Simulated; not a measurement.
# CuTe: the cost of one run

Computed with an electronic-structure code (DFT PBE+U (U_eff = 6 eV on Cu d), plane waves, PAW, unless a step's input says otherwise).

### 1 The starting structure

Symmetry: Pmmn, No. 59, orthorhombic system. The conventional cell has a = 3.100 Å, b = 4.020 Å, c = 6.860 Å, α = 90.00°, β = 90.00°, γ = 90.00°. Cu (site symmetry mm2) has 4 Te at 2.54 to 2.73 Å and 4 Cu at 2.63 Å as nearest neighbours. Te (site symmetry mm2) is surrounded by 4 Cu at 2.54 to 2.73 Å.

As a file:

```xyz
4
Lattice="3.1000 0.0000 0.0000 0.0000 4.0200 0.0000 0.0000 0.0000 6.8600" Properties=species:S:1:pos:R:3 pbc="T T T"
Cu    0.0000    2.0100    3.0801
Cu    1.5500    0.0000    3.7799
Te    0.0000    0.0000    1.5298
Te    1.5500    2.0100    5.3302
```

Magnetic order typed: ferromagnetic.

An earlier series on this cell reached its lowest free state from «from atoms, symmetry kept, no search», perhaps among other starts (it ended without moments).

### 2 Random orbitals: single harmonics, second filling

File input.yaml:

```yaml
crystal:
  lattice:
    - [3.09999976, 0.0, 0.0]
    - [0.0, 4.01999969, 0.0]
    - [0.0, 0.0, 6.85999947]
  atoms:
    - { symbol: Cu, position: [0.0, 0.5, 0.449], spin: 1.0 }
    - { symbol: Cu, position: [0.5, 0.0, 0.551], spin: 1.0 }
    - { symbol: Te, position: [0.0, 0.0, 0.223] }
    - { symbol: Te, position: [0.5, 0.5, 0.777] }
basis:
  ecutwfc: 420
  ecutrho_ratio: 4
kpoints:
  mp_grid: { grid: [6, 5, 3] }
hamiltonian:
  xc: pbe
  hubbard:
    sites:
      - { site: 0, l: d, u_eff: 6.0, starting_ns: [{ spin: up, occupation_matrix: s0up }, { spin: down, occupation_matrix: s0down }] }
      - { site: 1, l: d, u_eff: 6.0, starting_ns: [{ spin: up, occupation_matrix: s1up }, { spin: down, occupation_matrix: s1down }] }
    occupation_matrices:
      s0up:
        matrix:
          - [0.97, 0.0, 0.0, 0.0, 0.0]
          - [0.0, 0.97, 0.0, 0.0, 0.0]
          - [0.0, 0.0, 0.97, 0.0, 0.0]
          - [0.0, 0.0, 0.0, 0.97, 0.0]
          - [0.0, 0.0, 0.0, 0.0, 0.97]
      s0down:
        matrix:
          - [0.97, 0.0, 0.0, 0.0, 0.0]
          - [0.0, 0.97, 0.0, 0.0, 0.0]
          - [0.0, 0.0, 0.97, 0.0, 0.0]
          - [0.0, 0.0, 0.0, 0.97, 0.0]
          - [0.0, 0.0, 0.0, 0.0, 0.02]
      s1up:
        matrix:
          - [0.97, 0.0, 0.0, 0.0, 0.0]
          - [0.0, 0.97, 0.0, 0.0, 0.0]
          - [0.0, 0.0, 0.97, 0.0, 0.0]
          - [0.0, 0.0, 0.0, 0.97, 0.0]
          - [0.0, 0.0, 0.0, 0.0, 0.97]
      s1down:
        matrix:
          - [0.97, 0.0, 0.0, 0.0, 0.0]
          - [0.0, 0.97, 0.0, 0.0, 0.0]
          - [0.0, 0.0, 0.97, 0.0, 0.0]
          - [0.0, 0.0, 0.0, 0.02, 0.0]
          - [0.0, 0.0, 0.0, 0.0, 0.97]
    ns_hold: { iters: 5 }
scf:
  occupations: { method: gaussian, width: 0.05 }
  lower_state_search: "off"
  max_iter: 150
output:
  forces: true
  stress: true
  eigenvalues: true
  populations: true
  hubbard: { sites: [{ site: 0, l: d }, { site: 1, l: d }] }
magnetization:
  spin_polarized: true
```

The typed matrices put 0.97 on the chosen orbitals and 0.02 on the others, and are held for 5 cycles.

Command:

```sh
dft run input.yaml --threads 2 --pin off --max-ram 3072MiB --backend cpu --events-out ev --progress --plain --runs-dir out
```

Q: Estimate wall time and peak memory on 2 threads of Arm Neoverse V2, shared host.

About 24 s, with a peak of 0.46 GiB.
